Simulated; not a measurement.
# Several inputs for AlH₃O₃

Cell: a computed structure from the Materials Project (it need not be an observed phase), taken as it stands.

```cif
data_structure
_symmetry_space_group_name_H-M 'P 1'
_symmetry_Int_Tables_number 1
_cell_length_a 5.0597
_cell_length_b 6.2853
_cell_length_c 7.0381
_cell_angle_alpha 83.385
_cell_angle_beta 80.890
_cell_angle_gamma 81.409
_cell_volume 217.56
loop_
_atom_site_label
_atom_site_type_symbol
_atom_site_fract_x
_atom_site_fract_y
_atom_site_fract_z
_atom_site_occupancy
Al1 Al 0.01924 0.66508 0.33626 1
Al2 Al 0.53026 0.83525 0.16580 1
Al3 Al 0.98076 0.33492 0.66374 1
Al4 Al 0.46974 0.16475 0.83420 1
H5 H 0.88035 0.92106 0.87871 1
H6 H 0.36003 0.52002 0.11326 1
H7 H 0.11965 0.07894 0.12129 1
H8 H 0.21916 0.26747 0.32193 1
H9 H 0.23498 0.97169 0.62192 1
H10 H 0.63997 0.47998 0.88674 1
H11 H 0.40438 0.69408 0.49896 1
H12 H 0.78084 0.73254 0.67807 1
H13 H 0.76502 0.02831 0.37808 1
H14 H 0.20622 0.54074 0.87333 1
H15 H 0.59562 0.30591 0.50104 1
H16 H 0.79378 0.45926 0.12667 1
O17 O 0.69939 0.19913 0.58335 1
O18 O 0.17816 0.37835 0.41397 1
O19 O 0.75415 0.57117 0.21712 1
O20 O 0.82184 0.62165 0.58603 1
O21 O 0.27100 0.66839 0.09453 1
O22 O 0.30061 0.80087 0.41664 1
O23 O 0.72900 0.33161 0.90547 1
O24 O 0.81251 0.93724 0.26858 1
O25 O 0.18749 0.06276 0.73142 1
O26 O 0.31082 0.10279 0.10139 1
O27 O 0.68918 0.89721 0.89860 1
O28 O 0.24585 0.42883 0.78289 1
```

Atom numbers follow the list; atoms alike are taken as one site, whose name carries the number of the first.

Reference run. Computed with an electronic-structure code: DFT, PBE, plane waves and PAW, scalar-relativistic, 420 eV cutoff, Γ-centred 5×4×4 k-points, Fermi–Dirac smearing 0.02 eV.

It gives V_zz (10²¹ V/m²) O19 11.82 (η 0.55), H6 3.96 (η 0.03), Al2 -0.69 (η 0.76), among others. Each of these runs changes the input as listed (caps on SCF iterations aside):

A. basis.ecutrho_ratio: not typed → 9
B. basis.ecutwfc: not typed → 22.0 Ry; total_charge: not typed → -1; scf.eigensolver.kind: not typed → davidson

(1) Which of these changes matter for the gradients?

Answers

(1) 

```tsv
run	O19 V_zz (η)	H6 V_zz (η)	Al2 V_zz (η)	largest change of a gradient tensor, all atoms	note
A	11.82 (0.55)	3.97 (0.03)	-0.69 (0.75)	0.01	converged
B	11.04 (0.55)	3.74 (0.03)	-0.70 (0.72)	0.89	converged; cutoff below the recommended one; cell charge -1 on a uniform background; no gap left; odd number of electrons without spin polarisation
```

Run B moves them most, on O21 (V_zz from 11.71 to 10.84).

Run B changes basis.ecutwfc, total_charge together, so the table can't tell their shares apart.

Timing: 3 timed runs behind this (inputs of 28 atoms) took 53 to 64 s of wall time each, on one thread of Intel Xeon Platinum 8259CL (Skylake/Cascade Lake). Launch command: `dft run input.yaml --threads 1 --pin off --max-ram 2560MiB --backend cpu --events-out ev --progress --plain --runs-dir out`. The hosts were shared, so the times are rough. The program was a development build.
